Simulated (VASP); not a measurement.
Set up this calculation in VASP 6.6.1, as the native input.

- Task: single point
- Functional: PBE
- Potentials or basis: VASP PAW PBE potentials, release 64 (La, Co, O)
- Cutoff: 600 eV
- k mesh: 6 × 6 × 6
- Occupations: gaussian, width 0.03 eV
- Spin: collinear spin, ferromagnetic start
- Starting moments: [0.0, 0.0, 4.0, 4.0, 0.0, 0.0, 0.0, 0.0, 0.0, 0.0] μB
- Hubbard terms: Co d U = 3.3 eV
- Further INCAR settings: ALGO = Normal; EDIFF = 1e-06; AMIX = 0.2; BMIX = 0.0001

The structure of LaCoO3 lies in POSCAR:

```
LaCoO3
1.0
    2.7106652700      1.5650033200      4.3284811400
   -2.7106652700      1.5650033200      4.3284811400
    0.0000000000     -3.1300066400      4.3284811400
La Co O
2 2 6
Direct
    0.2500000000      0.2500000000      0.2500000000
    0.7500000000      0.7500000000      0.7500000000
    0.0000000000      0.0000000000      0.0000000000
    0.5000000000      0.5000000000      0.5000000000
    0.1978500000      0.3021500000      0.7500000000
    0.7500000000      0.1978500000      0.3021500000
    0.3021500000      0.7500000000      0.1978500000
    0.8021500000      0.6978500000      0.2500000000
    0.2500000000      0.8021500000      0.6978500000
    0.6978500000      0.2500000000      0.8021500000
```

These files were run (other wordings do the same):

INCAR

```
PREC = Accurate
ENCUT = 600
EDIFF = 1E-6
ISMEAR = 0
SIGMA = 0.03
LREAL = F
LASPH = T
NELM = 150
ALGO = Normal
ISIF = 2
LWAVE = F
LCHARG = F
ISPIN = 2
MAGMOM = 0 0 4 4 0 0 0 0 0 0
LORBIT = 11
LMAXMIX = 6
LDAU = T
LDAUTYPE = 2
LDAUL = -1 2 -1
LDAUU = 0 3.3 0
LDAUJ = 0 0 0
LDAUPRINT = 1
GGA = PE
AMIX = 0.2
BMIX = 1E-4
AMIX_MAG = 0.8
BMIX_MAG = 1E-4
KPAR = 4
```

KPOINTS

```
Automatic mesh
0
Gamma
  6 6 6
```

Potentials or basis: VASP PAW PBE potentials, release 64 (La, Co, O).

Run with:

```bash
$ cat potpaw_PBE.64/La/POTCAR potpaw_PBE.64/Co/POTCAR potpaw_PBE.64/O/POTCAR > POTCAR
$ mpirun -np 4 vasp_std > vasp.out
```

It gave:

```json
{"Pressure": "11.5 GPa", "Largest force": "0.005 eV/Å", "Band gap on the k mesh": "none (metal or under the smearing width)", "Net moment": "5.41 μB per cell", "Site moments": "La +0.01; Co +2.44; O +0.07 μB", "Valence electrons inside the program's atomic spheres": "La 8.54; Co 8.25; O 5.03"}
```

It took 8 min on 4 MPI ranks on Intel(R) Xeon(R) Platinum 8488C (Sapphire Rapids), with other jobs on the host, peak memory 0.64 GiB a rank.
